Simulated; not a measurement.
**What moves the field gradients of In2Si2O7?**

Cell of run 1: a COD entry.

Space group Fd-3m:1 (No. 227); a = 9.4130 Å.

| site | Wyckoff | site symmetry | x | y | z |
| --- | --- | --- | --- | --- | --- |
| In | 16c | .-3m | 0.6250 | 0.6250 | 0.1250 |
| Si | 16d | .-3m | 0.1250 | 0.1250 | 0.6250 |
| O9 | 8a | -43m | 0.7500 | 0.7500 | 0.2500 |
| O11 | 48f | 2.mm | 0.0522 | 0.2500 | 0.7500 |

One atom of each set is listed; the run and its k-mesh use a cell of 22 atoms with edges of 6.66, 6.66, 6.66 Å.

Relaxed positions (PBE, cell held):

In (0.6250, 0.6250, 0.1250)
Si (0.1250, 0.1250, 0.6250)
O9 (0.7500, 0.7500, 0.2500)
O11 (0.0537, 0.2500, 0.7500)

All runs are DFT with the program (plane waves and PAW, scalar-relativistic unless spin–orbit coupling is named, Γ-centred meshes, Fermi–Dirac smearing where given) in this cell.

Run 1: PBE, atoms as given; 420 eV, 5×5×5 k-points, smearing 0.02 eV.
Run 2: PBE, atoms relaxed; 420 eV, 5×5×5 k-points, smearing 0.02 eV.
Run 3: r2SCAN, at the relaxed atoms; 500 eV, 5×5×5 k-points, smearing 0.02 eV.

Task: What does each run give, and what moves the gradients most?

Result: 

```
run    In V_zz (η)  O11 V_zz (η)
  1  -14.12 (0.00)  -5.25 (0.99)
  2  -14.26 (0.00)   5.29 (0.95)
  3  -14.43 (0.00)   5.31 (0.95)
```

V_zz in 10²¹ V/m²; 2 of the 4 sets of like atoms are followed. Against run 1, the gradient tensors on these sites move by at most 0.17 in run 2 (O11), 0.31 in run 3 (In). Taken one at a time, the positions of the atoms (as given or relaxed) move the tensors on these sites by up to 0.17 (largest principal value of the change, on O11), the functional (r2SCAN with its higher cutoff) by 0.16 (In). On some sites the largest principal value moves to another axis from run to run, and the sign of V_zz can flip with it. On O11 η is near 1, so the change of sign is little more than a relabelling of axes.

Without spin–orbit coupling (the program notes it for In) the gradients can shift by some per cent, and by up to a factor of two, as the program warns. In run 1 the atoms aren't at the calculated equilibrium (largest force 0.32 eV/Å). The cell isn't the equilibrium one in runs 1, 2 (calculated pressure 10, 10 GPa), and the entry's cell may itself be off.

Time and hardware: 3 timed runs behind this (inputs of 22 atoms) took 16 to 39 s of wall time each, on one thread of Intel Xeon Platinum 8488C (Sapphire Rapids). Launch command: `dft run input.yaml --threads 1 --pin off --max-ram 2560MiB --backend cpu --events-out ev --progress --plain --runs-dir out`. The hosts were shared, and the program was a development build.
